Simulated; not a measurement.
A plane-wave DFT run (scalar-relativistic PAW potentials unless the input names others): input and command.

```yaml
crystal:
  lattice:
    - [0.0, 0.0, -2.6877131855]
    - [2.8171193502, 0.0, 0.0]
    - [0.0, -5.1184904273, 0.0]
  atoms:
    - { symbol: Ge, position: [0.0, 0.5, 0.0] }
    - { symbol: Ge, position: [0.0, 0.0, 0.5] }
basis:
  ecutwfc: 420
kpoints:
  mp_grid: { grid: [12, 12, 8] }
hamiltonian:
  xc: pbe
  hubbard: { sites: [{ species: Ge, l: f, u_eff: 4.0 }] }
scf:
  occupations: { method: gaussian, width: 0.15 }
  max_iter: 50
output:
  forces: true
  eigenvalues: true
  stress: true
```

```bash
dft run input.yaml --threads 1 --pin off --max-ram 2560MiB --backend cpu --events-out ev --progress --plain --runs-dir out
```

Will this input run?

The program refuses it, because of a U on a shell that isn't there (hamiltonian.hubbard: not typed → {"sites": [{"species": "Ge", "l": "f", "u_eff": 4.0}]}). Without that key it is accepted.

Abridged log:
```
Error: inconsistent input (hamiltonian.hubbard.sites[].l, hamiltonian.hubbard.sites[].shell): the file of Ge doesn't list 4f, and it can't be added: PBE doesn't bind the shell 4f of the free atom, whose level lies at +1.07 eV. Type an atom or ion with it (hamiltonian.pseudopotentials.projection_atoms), take another file or name another shell
```